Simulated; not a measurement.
# Sn2Ir (Fm-3m): reference runs

How does Sn2Ir come out in PBEsol? The cell is run as given and disturbed.

All numbers are computed with an electronic-structure code; they aren't measurements. Logs are shortened: lines on timing, memory, paths and dates and some standing lists are left out, and cuts for length are marked.

## Step 1: Starting point

Symmetry: Fm-3m, No. 225, cubic system. The conventional cell has a = 6.338 Å, b = 6.338 Å, c = 6.338 Å, α = 90.00°, β = 90.00°, γ = 90.00°. Ir (site symmetry m-3m) has 8 Sn at 2.74 Å as nearest neighbours. Around Sn (site symmetry -43m) lie 4 Ir at 2.74 Å.

## Step 2: Single point, PBEsol

input.yaml

```yaml
crystal:
  lattice:
    - [0.0, 3.169, 3.169]
    - [3.169, 0.0, 3.169]
    - [3.169, 3.169, 0.0]
  atoms:
    - { symbol: Ir, position: [0.0, 0.0, 0.0] }
    - { symbol: Sn, position: [0.75, 0.75, 0.75] }
    - { symbol: Sn, position: [0.25, 0.25, 0.25] }
kpoints:
  mp_grid: { grid: [7, 7, 7] }
scf:
  occupations: { method: fermi_dirac, width: 0.05 }
hamiltonian:
  xc: pbesol
  pseudopotentials: { kind: all_electron, lapw: { basis_error: 0.001 } }
output:
  forces: true
  stress: true
  eigenvalues: true
  populations: true
```

Potentials or basis: all-electron LAPW, scalar-relativistic.

On the command line:

```console
> dft run input.yaml --threads 2 --pin off --max-ram 8192MiB --backend cpu --events-out ev --progress --plain --runs-dir out
```

What it wrote:

```text
Warning: RAYON_NUM_THREADS=2 ignored (pool sized by the plan → 2); use --threads N
Ir: projections on atomic orbitals take those of the free atom 1s2 2s2 2p6 3s2 3p6 3d10 4s2 4p6 4d10 4f14 5s2 5p6 5d7 6s2, of charge +0.00 (hamiltonian.pseudopotentials.projection_atoms)
Sn: projections on atomic orbitals take those of the free atom 1s2 2s2 2p6 3s2 3p6 3d10 4s2 4p6 4d10 5s2 5p2, of charge +0.00 (hamiltonian.pseudopotentials.projection_atoms)
LAPW: plane waves up to 8.459 Å⁻¹, error target 1.0e-3 eV per atom; small_component_spin mean_spin; Sn in spheres of 1.366 Å, 22 of its electrons in bands, Dirac shells []; Ir in spheres of 1.378 Å, 41 of its electrons in bands, Dirac shells [] (how accurate: hamiltonian.pseudopotentials.lapw.basis_error, Limitations)
Engine: dft, aarch64-unknown-linux-gnu
Pseudopotentials: kind: all_electron
Pseudopotential: Ir, LAPW, valence charge 41, lapw/all_electron/scalar/gaussian/Ir, Koelling and Harmon's equation, gaussian nucleus
Pseudopotential: Sn, LAPW, valence charge 22, lapw/all_electron/scalar/gaussian/Sn, Koelling and Harmon's equation, gaussian nucleus
Functional definition: PBEsol
  exchange = pbesol_x
  correlation = pbesol_c
Crystal: 3 atoms, lattice volume = 63.650 Å³
Basis set: ecut = 272.620679859791 eV, 645 PW (Γ), exchange–correlation at level 2
Bands: 51, of which v1, the nominal top of the filled ones, is band 43 counted from 1 (42 counted from 0)
Symmetry: 48 space group operations
Space group: Fm-3m (ITA 225), of the structure as read, at distance tolerance 4.0e-5 Å
k-points: 20 of 343
Non-local potential: Ir, projectors of the file, none
Non-local potential: Sn, projectors of the file, none
Initial density: superposition of atomic densities (chi_scale 0.1, normalization cell, long waves kept (reshape's long-wave potential 0.00 eV rms))
Initial wavefunctions: plane waves of lowest kinetic energy (no species holds an atomic orbital)
Functional: x = pbesol(κ = 0.804, μ = 0.12345679012345678), c = pbesol(β = 0.046)
iter 1 solved again at ethr=3.50e-3 eV; its pass at ethr=1.00e-1 eV (dr2=2.98e0 eV) is discarded
SCF iter   1: F=—  HF=-820921.681437 eV  |F-HF|=—  |Δ(HF+E_count)|=         —  Δρ=4.34e-2  dr2=2.97e0  ethr=3.50e-3  ⟨swp⟩=2.0  Hψ=6350  notcnv=0
preconditioner: auto → LDOS  [insulator: Δε(μ)=0.114 eV  Ē_g=19.007 eV  σ=0.050 eV  W_gap=0.50  n_scr=26 (ndim 8)  ℏωp=28.3 eV  f_vac=0.062  D(μ)=1.60/eV (n_scr^D=14)  ε∞_Penn≈3.2  β→1.0]
iter 2 solved again at ethr=7.47e-5 eV; its pass at ethr=3.50e-3 eV (dr2=6.35e-2 eV) is discarded
SCF iter   2: F=—  HF=-820920.768189 eV  |F-HF|=—  |Δ(HF+E_count)|=   9.13e-1  Δρ=9.29e-3  dr2=6.38e-2  ethr=7.47e-5  ⟨swp⟩=2.0  Hψ=5164  notcnv=0
SCF iter   3: F=—  HF=-820920.694775 eV  |F-HF|=—  |Δ(HF+E_count)|=   7.34e-2  Δρ=4.24e-3  dr2=2.39e-2  ethr=7.47e-5  ⟨swp⟩=2.7  Hψ=3105  notcnv=0
SCF iter   4: F=—  HF=-820920.673059 eV  |F-HF|=—  |Δ(HF+E_count)|=         —  Δρ=7.89e-4  dr2=7.96e-4  ethr=2.82e-5  ⟨swp⟩=2.0  Hψ=2910  notcnv=0
the basis was enlarged: its passes take 420.7 KiB over the memory plan, 2 of 2 planned eigensolver slots
SCF iter   5: F=—  HF=-820920.671532 eV  |F-HF|=—  |Δ(HF+E_count)|=   1.53e-3  Δρ=2.23e-4  dr2=2.68e-5  ethr=9.36e-7  ⟨swp⟩=2.0  Hψ=2912  notcnv=0
SCF iter   6: F=—  HF=-820920.671502 eV  |F-HF|=—  |Δ(HF+E_count)|=   3.07e-5  Δρ=8.98e-5  dr2=2.88e-6  ethr=3.15e-8  ⟨swp⟩=2.0  Hψ=2911  notcnv=0
SCF iter   7: F=—  HF=-820920.671499 eV  |F-HF|=—  |Δ(HF+E_count)|=   2.26e-6  Δρ=2.78e-5  dr2=2.36e-7  ethr=3.38e-9  ⟨swp⟩=2.0  Hψ=2911  notcnv=0
SCF iter   8: F=-820920.671500 eV  HF=-820920.671500 eV  |F-HF|=7.45e-9  |Δ(HF+E_count)|=   2.07e-7  Δρ=5.80e-6  dr2=1.04e-8  ethr=2.78e-10  ⟨swp⟩=2.2  Hψ=2915  notcnv=0
SCF 1 converged in 8 iterations: F = -820920.671500 eV  dr2 = 1.04e-8
SCF converged after 8 iterations
Free energy (F): -820920.671500 eV
Harris-Foulkes:  -820920.671500 eV  (|F-HF|=7.45e-9)
Internal energy: -820920.663287 eV  (E = F + TS)
E sigma→0 (E₀):  -820920.667393 eV
Entropy (-TS):   -0.008213 eV (-2.738 meV/atom)
Fermi energy:    18.522586 eV
--- Per-component energies (eV) ---
  E_band       = -4549.414239
  E_kinetic    = 902002.989979
  E_xc         = -18185.907470
  E_electrostatic = -1704737.745796  (all electrons and nuclei)
  E_smearing   = -0.008213  (= −TS)
  E_closure    = 0.000000  (closes the sum)
  E_atoms      = -820901.132902  (free atoms, spherical and without spin; not in F)
  Σ components = -820920.671500   (vs F -820920.671500, Δ=0.00e0)
  Basis errors (estimates in eV, not in F): energy 3.5e-4 per atom: plane waves 3.1e-4 (1.7e-4 summed), levels above the bands 1.7e-77, relativity 3.0e-8, radial functions 3.4e-5, core shells 2.5e-7; eigenvalues (radial functions only) 1.5e-6; not estimated: angular momenta, meshes, grids; target (lapw.basis_error) 1.0e-3; muffin-tin radii Sn 1.366 Å, Ir 1.378 Å
--- Forces (eV/Å), atoms counted from 1 ---
  atom   1  Ir     0.00000000    -0.00000000    -0.00000000
  atom   2  Sn     0.00000000    -0.00000000     0.00000000
  atom   3  Sn    -0.00000000    -0.00000000    -0.00000000
  max |Σ_I F_I| component: 1.62e-17 eV/Å
--- Stress (GPa, compression-positive) ---
        0.187126      -0.000000       0.000000
       -0.000000       0.187126       0.000000
        0.000000       0.000000       0.187126
  P = ⅓ Tr σ = 0.1871 GPa (1.871 kbar)
--- Band table (eV; the first three rows and the last of 20) ---
  k-point 0: bands = ["-265.5114", "-265.5114", "-265.5114", "-265.4651", "-265.4651", "-110.5315", "-110.5310", "-73.0193", "-66.3716", "-66.3716", "-66.3716", "-66.3679", "-66.3679", "-66.3679", "-37.4158", "-37.3812", "-37.3812", "-37.3812", "-37.3542", "-37.3542", "-37.3542", "-29.9248", "-29.9248", "-29.9248", "-2.9256", "-2.9256", "-2.8060", "-2.8060", "-2.8060", "-2.6451", "-2.6451", "-2.6451", "-2.5095", "-2.5095", "6.9597", "14.1279", "14.1279", "14.1279", "16.3204", "16.3940", "16.3940", "22.1444", "22.1444", "22.1444", "22.4757", "22.4757", "22.4757", "23.1028", "23.1028", "23.1028", "24.2821"]
  k-point 1: bands = ["-265.5114", "-265.5114", "-265.5114", "-265.4651", "-265.4651", "-110.5315", "-110.5310", "-73.0193", "-66.3714", "-66.3714", "-66.3714", "-66.3681", "-66.3681", "-66.3681", "-37.4158", "-37.3812", "-37.3812", "-37.3812", "-37.3542", "-37.3542", "-37.3542", "-29.9251", "-29.9249", "-29.9249", "-2.9053", "-2.9053", "-2.8040", "-2.7978", "-2.7978", "-2.6526", "-2.6526", "-2.6499", "-2.5309", "-2.5309", "7.2123", "13.2772", "14.2543", "14.2543", "16.3051", "16.3051", "17.2702", "19.6523", "21.0367", "21.0367", "22.2437", "22.6894", "22.6894", "23.6625", "24.0264", "24.0264", "26.5476"]
  k-point 2: bands = ["-265.5114", "-265.5114", "-265.5114", "-265.4651", "-265.4651", "-110.5314", "-110.5311", "-73.0193", "-66.3709", "-66.3709", "-66.3709", "-66.3686", "-66.3686", "-66.3686", "-37.4158", "-37.3812", "-37.3812", "-37.3812", "-37.3542", "-37.3542", "-37.3542", "-29.9257", "-29.9249", "-29.9249", "-2.8485", "-2.8485", "-2.7906", "-2.7751", "-2.7751", "-2.6738", "-2.6738", "-2.6699", "-2.5900", "-2.5900", "7.9415", "11.9764", "14.5358", "14.5358", "16.2199", "16.2199", "17.0488", "19.0007", "19.6975", "19.6975", "21.5135", "22.7091", "22.7091", "24.4495", "25.5539", "25.5539", "29.8811"]
  k-point 19: bands = ["-265.5114", "-265.5114", "-265.5114", "-265.4651", "-265.4651", "-110.5313", "-110.5312", "-73.0193", "-66.3720", "-66.3718", "-66.3703", "-66.3693", "-66.3677", "-66.3675", "-37.4158", "-37.3812", "-37.3812", "-37.3812", "-37.3542", "-37.3542", "-37.3542", "-29.9259", "-29.9256", "-29.9251", "-2.8320", "-2.8208", "-2.7947", "-2.7632", "-2.7238", "-2.7172", "-2.6928", "-2.6690", "-2.6259", "-2.6039", "10.6339", "10.7243", "12.9766", "13.9399", "15.8100", "15.8214", "16.3384", "16.7042", "17.7245", "21.1770", "22.5567", "23.8636", "25.0208", "25.2641", "27.4054", "29.2357", "29.6609"]
--- Löwdin populations: 3 sites ---
  site symbol       q [e]
     0     Ir     76.9262
     1     Sn     49.9322
     2     Sn     49.9322
  spilling = 0.001183 (of n_electrons = 177.000000)
```

Run time: 11 s. Hardware: 2 threads of Arm Neoverse V1, shared host; peak memory 0.42 GiB.

What came out:

| Property | Result |
| --- | --- |
| Free energy | -820920.6715 eV |
| Pressure | 0.2 GPa |
| Band gap on the k mesh | none (metal or under the smearing width) |

Levels at points of the mesh, in eV from the Fermi level:
| k point | band 41 | band 42 | band 43 | band 44 | band 45 | band 46 |
| --- | --- | --- | --- | --- | --- | --- |
| (0.00, 0.00, 0.00) | -2.13 | 3.62 | 3.62 | 3.62 | 3.95 | 3.95 |

## Step 3: Single point, PBEsol (atoms moved at random, drawn with an rms of 0.05 Å)

Edit input.yaml of step 2 so:

```diff
@@ -6,5 +6,5 @@
   atoms:
-    - { symbol: Ir, position: [0.0, 0.0, 0.0] }
-    - { symbol: Sn, position: [0.75, 0.75, 0.75] }
-    - { symbol: Sn, position: [0.25, 0.25, 0.25] }
+    - { symbol: Ir, position: [-0.014334, 0.012736, -0.00451] }
+    - { symbol: Sn, position: [0.759285, 0.747692, 0.736203] }
+    - { symbol: Sn, position: [0.247168, 0.257544, 0.245943] }
 kpoints:
```

Potentials or basis: all-electron LAPW, scalar-relativistic.

On the command line:

```console
> dft run input.yaml --threads 2 --pin off --max-ram 8192MiB --backend cpu --events-out ev --progress --plain --runs-dir out
```

What it wrote:

```text
Warning: RAYON_NUM_THREADS=2 ignored (pool sized by the plan → 2); use --threads N
Ir: projections on atomic orbitals take those of the free atom 1s2 2s2 2p6 3s2 3p6 3d10 4s2 4p6 4d10 4f14 5s2 5p6 5d7 6s2, of charge +0.00 (hamiltonian.pseudopotentials.projection_atoms)
Sn: projections on atomic orbitals take those of the free atom 1s2 2s2 2p6 3s2 3p6 3d10 4s2 4p6 4d10 5s2 5p2, of charge +0.00 (hamiltonian.pseudopotentials.projection_atoms)
LAPW: plane waves up to 8.666 Å⁻¹, error target 1.0e-3 eV per atom; small_component_spin mean_spin; Sn in spheres of 1.340 Å, 22 of its electrons in bands, Dirac shells []; Ir in spheres of 1.351 Å, 41 of its electrons in bands, Dirac shells [] (how accurate: hamiltonian.pseudopotentials.lapw.basis_error, Limitations)
[... 7 set-up lines as earlier in the session ...]
Crystal: 3 atoms, lattice volume = 63.650 Å³
Basis set: ecut = 286.1413523388668 eV, 725 PW (Γ), exchange–correlation at level 2
Bands: 51, of which v1, the nominal top of the filled ones, is band 43 counted from 1 (42 counted from 0)
Symmetry: 1 space group operations
Space group: P1 (ITA 1), of the structure as read, at distance tolerance 4.0e-5 Å
k-points: 172 of 343 (time reversal used)
[... 5 set-up lines as earlier in the session ...]
iter 1 solved again at ethr=3.62e-3 eV; its pass at ethr=1.00e-1 eV (dr2=3.08e0 eV) is discarded
SCF iter   1: F=—  HF=-820921.659454 eV  |F-HF|=—  |Δ(HF+E_count)|=         —  Δρ=4.40e-2  dr2=3.08e0  ethr=3.62e-3  ⟨swp⟩=2.0  Hψ=54657  notcnv=0
preconditioner: auto → LDOS  [metal: Δε(μ)=0.043 eV  Ē_g=19.011 eV  σ=0.050 eV  W_gap=0.21  n_scr=26 (ndim 8)  ℏωp=28.3 eV  f_vac=0.064  D(μ)=1.56/eV (n_scr^D=14)  β→1.0]
iter 2 solved again at ethr=7.91e-5 eV; its pass at ethr=3.62e-3 eV (dr2=6.72e-2 eV) is discarded
SCF iter   2: F=—  HF=-820920.727988 eV  |F-HF|=—  |Δ(HF+E_count)|=   9.31e-1  Δρ=9.66e-3  dr2=6.75e-2  ethr=7.91e-5  ⟨swp⟩=2.0  Hψ=45408  notcnv=0
SCF iter   3: F=—  HF=-820920.661430 eV  |F-HF|=—  |Δ(HF+E_count)|=   6.66e-2  Δρ=3.72e-3  dr2=1.80e-2  ethr=7.91e-5  ⟨swp⟩=2.7  Hψ=26735  notcnv=0
SCF iter   4: F=—  HF=-820920.644078 eV  |F-HF|=—  |Δ(HF+E_count)|=         —  Δρ=7.18e-4  dr2=5.55e-4  ethr=2.11e-5  ⟨swp⟩=2.0  Hψ=25064  notcnv=0
the basis was enlarged: its passes take 388.0 KiB over the memory plan, 2 of 2 planned eigensolver slots
SCF iter   5: F=—  HF=-820920.643039 eV  |F-HF|=—  |Δ(HF+E_count)|=   1.04e-3  Δρ=2.34e-4  dr2=2.11e-5  ethr=6.52e-7  ⟨swp⟩=2.0  Hψ=25072  notcnv=0
SCF iter   6: F=—  HF=-820920.643001 eV  |F-HF|=—  |Δ(HF+E_count)|=   3.80e-5  Δρ=1.04e-4  dr2=4.76e-6  ethr=2.49e-8  ⟨swp⟩=2.0  Hψ=25068  notcnv=0
SCF iter   7: F=—  HF=-820920.642997 eV  |F-HF|=—  |Δ(HF+E_count)|=   3.08e-6  Δρ=2.87e-5  dr2=2.93e-7  ethr=5.60e-9  ⟨swp⟩=2.0  Hψ=25068  notcnv=0
SCF iter   8: F=-820920.642998 eV  HF=-820920.642998 eV  |F-HF|=6.17e-9  |Δ(HF+E_count)|=   1.95e-7  Δρ=5.71e-6  dr2=1.13e-8  ethr=3.44e-10  ⟨swp⟩=2.0  Hψ=25068  notcnv=0
SCF 1 converged in 8 iterations: F = -820920.642998 eV  dr2 = 1.13e-8
SCF converged after 8 iterations
Free energy (F): -820920.642998 eV
Harris-Foulkes:  -820920.642998 eV  (|F-HF|=6.17e-9)
Internal energy: -820920.632956 eV  (E = F + TS)
E sigma→0 (E₀):  -820920.637977 eV
Entropy (-TS):   -0.010042 eV (-3.347 meV/atom)
Fermi energy:    18.521622 eV
--- Per-component energies (eV) ---
  E_band       = -4549.640767
  E_kinetic    = 902003.317713
  E_xc         = -18185.948493
  E_electrostatic = -1704738.002176  (all electrons and nuclei)
  E_smearing   = -0.010042  (= −TS)
  E_closure    = 0.000000  (closes the sum)
  E_atoms      = -820901.132902  (free atoms, spherical and without spin; not in F)
  Σ components = -820920.642998   (vs F -820920.642998, Δ=0.00e0)
  Basis errors (estimates in eV, not in F): energy 3.7e-4 per atom: plane waves 3.3e-4 (1.8e-4 summed), levels above the bands 2.1e-77, relativity 3.4e-8, radial functions 3.9e-5, core shells 4.7e-7; eigenvalues (radial functions only) 9.7e-7; not estimated: angular momenta, meshes, grids; target (lapw.basis_error) 1.0e-3; muffin-tin radii Sn 1.340 Å, Ir 1.351 Å
--- Forces (eV/Å), atoms counted from 1 ---
  atom   1  Ir    -0.38466949     0.32640982     0.15183894
  atom   2  Sn     0.51729721    -0.18364970    -0.07883682
  atom   3  Sn    -0.13263048    -0.14275879    -0.07299903
  max |Σ_I F_I| component: 3.09e-6 eV/Å
--- Stress (GPa, compression-positive) ---
        0.584886      -0.090558       0.014267
       -0.090558       0.407713      -0.945651
        0.014267      -0.945651       0.443634
  P = ⅓ Tr σ = 0.4787 GPa (4.787 kbar)
--- Band table (eV; the first three rows and the last of 172) ---
  k-point 0: bands = ["-265.5171", "-265.5158", "-265.5131", "-265.4698", "-265.4690", "-110.5319", "-110.5303", "-73.0244", "-66.3850", "-66.3742", "-66.3706", "-66.3666", "-66.3628", "-66.3595", "-37.4198", "-37.3892", "-37.3853", "-37.3817", "-37.3599", "-37.3581", "-37.3577", "-29.9490", "-29.9299", "-29.9133", "-2.9283", "-2.9260", "-2.8094", "-2.8063", "-2.8054", "-2.6479", "-2.6455", "-2.6438", "-2.5103", "-2.5085", "6.9557", "14.0850", "14.1131", "14.1596", "16.3383", "16.3820", "16.3849", "21.9994", "22.1566", "22.2841", "22.3389", "22.4415", "22.4807", "23.0416", "23.1502", "23.3048", "24.2804"]
  k-point 1: bands = ["-265.5171", "-265.5158", "-265.5131", "-265.4698", "-265.4690", "-110.5319", "-110.5303", "-73.0244", "-66.3849", "-66.3741", "-66.3705", "-66.3666", "-66.3628", "-66.3595", "-37.4198", "-37.3892", "-37.3853", "-37.3817", "-37.3599", "-37.3581", "-37.3577", "-29.9492", "-29.9300", "-29.9133", "-2.9082", "-2.9057", "-2.8044", "-2.8010", "-2.7981", "-2.6552", "-2.6527", "-2.6487", "-2.5314", "-2.5299", "7.2107", "13.2491", "14.2442", "14.2910", "16.2888", "16.2898", "17.2794", "19.5807", "20.9638", "21.1170", "22.2682", "22.6213", "22.7720", "23.6779", "24.0102", "24.0760", "26.5285"]
  k-point 2: bands = ["-265.5171", "-265.5158", "-265.5131", "-265.4698", "-265.4690", "-110.5319", "-110.5304", "-73.0244", "-66.3849", "-66.3739", "-66.3703", "-66.3668", "-66.3629", "-66.3596", "-37.4198", "-37.3892", "-37.3853", "-37.3817", "-37.3599", "-37.3581", "-37.3577", "-29.9496", "-29.9302", "-29.9133", "-2.8522", "-2.8493", "-2.7917", "-2.7789", "-2.7759", "-2.6763", "-2.6736", "-2.6682", "-2.5899", "-2.5886", "7.9490", "11.9527", "14.5610", "14.5669", "16.1832", "16.2036", "16.9871", "19.0049", "19.5886", "19.7822", "21.5442", "22.6254", "22.8122", "24.4719", "25.5155", "25.5875", "29.8894"]
  k-point 171: bands = ["-265.5171", "-265.5158", "-265.5131", "-265.4698", "-265.4690", "-110.5318", "-110.5304", "-73.0244", "-66.3849", "-66.3738", "-66.3702", "-66.3672", "-66.3628", "-66.3597", "-37.4198", "-37.3892", "-37.3853", "-37.3817", "-37.3599", "-37.3581", "-37.3577", "-29.9491", "-29.9305", "-29.9143", "-2.7944", "-2.7622", "-2.7619", "-2.7478", "-2.7375", "-2.7093", "-2.7071", "-2.7001", "-2.6781", "-2.6513", "9.4201", "10.5768", "14.3005", "14.8555", "15.3587", "16.2212", "16.4987", "17.7894", "18.3179", "20.1238", "21.8994", "23.1133", "23.6084", "25.7776", "26.8299", "27.2824", "29.6798"]
--- Löwdin populations: 3 sites ---
  site symbol       q [e]
     0     Ir     76.9251
     1     Sn     49.9327
     2     Sn     49.9330
  spilling = 0.001182 (of n_electrons = 177.000000)
```

populations.tsv:

```text
# site	symbol	l	j	q
# orbitals = lowdin
# n_electrons = 177.000000
# spilling = 0.001182
# projection_atom_Ir: 1s2 2s2 2p6 3s2 3p6 3d10 4s2 4p6 4d10 4f14 5s2 5p6 5d7 6s2
# projection_atom_Sn: 1s2 2s2 2p6 3s2 3p6 3d10 4s2 4p6 4d10 5s2 5p2
0	Ir	0_1S	-	1.999999
0	Ir	0_2S	-	1.999976
0	Ir	0_3S	-	1.999701
0	Ir	0_4S	-	1.997031
0	Ir	0_5S	-	1.961341
0	Ir	0_6S	-	0.722799
0	Ir	1_2P	-	6.000000
0	Ir	1_3P	-	5.999998
0	Ir	1_4P	-	5.999896
0	Ir	1_5P	-	5.989455
0	Ir	2_3D	-	10.000000
0	Ir	2_4D	-	9.999973
0	Ir	2_5D	-	8.254992
0	Ir	3_4F	-	13.999934
1	Sn	0_1S	-	1.999999
1	Sn	0_2S	-	1.999957
1	Sn	0_3S	-	1.999335
1	Sn	0_4S	-	1.990867
1	Sn	0_5S	-	1.405477
1	Sn	1_2P	-	6.000000
1	Sn	1_3P	-	5.999952
1	Sn	1_4P	-	5.995196
1	Sn	1_5P	-	2.548788
1	Sn	2_3D	-	9.999997
1	Sn	2_4D	-	9.993101
2	Sn	0_1S	-	1.999999
2	Sn	0_2S	-	1.999957
2	Sn	0_3S	-	1.999337
2	Sn	0_4S	-	1.990895
2	Sn	0_5S	-	1.405368
2	Sn	1_2P	-	6.000000
2	Sn	1_3P	-	5.999952
2	Sn	1_4P	-	5.995216
2	Sn	1_5P	-	2.549179
2	Sn	2_3D	-	9.999997
2	Sn	2_4D	-	9.993149
```

Run time: 2.9 min. Hardware: 2 threads of Arm Neoverse V1, shared host; peak memory 1.1 GiB.

What came out:

| Quantity | Value |
| --- | --- |
| Free energy | -820920.6430 eV |
| Pressure | 0.5 GPa |
| Largest force | 0.555 eV/Å |
| Band gap on the k mesh | none (metal or under the smearing width) |

Forces in eV/Å, atoms in the order of the input:
```
Ir  -0.385  0.326  0.152
Sn   0.517 -0.184 -0.079
Sn  -0.133 -0.143 -0.073
```

Levels at points of the mesh, in eV from the Fermi level:
| k point | band 40 | band 41 | band 42 | band 43 | band 44 | band 45 | band 46 | band 47 |
| --- | --- | --- | --- | --- | --- | --- | --- | --- |
| (0.00, 0.00, 0.00) | -2.14 | -2.14 | 3.48 | 3.63 | 3.76 | 3.82 | 3.92 | 3.96 |

Spin-orbit coupling is left out, which matters for the levels of Ir.
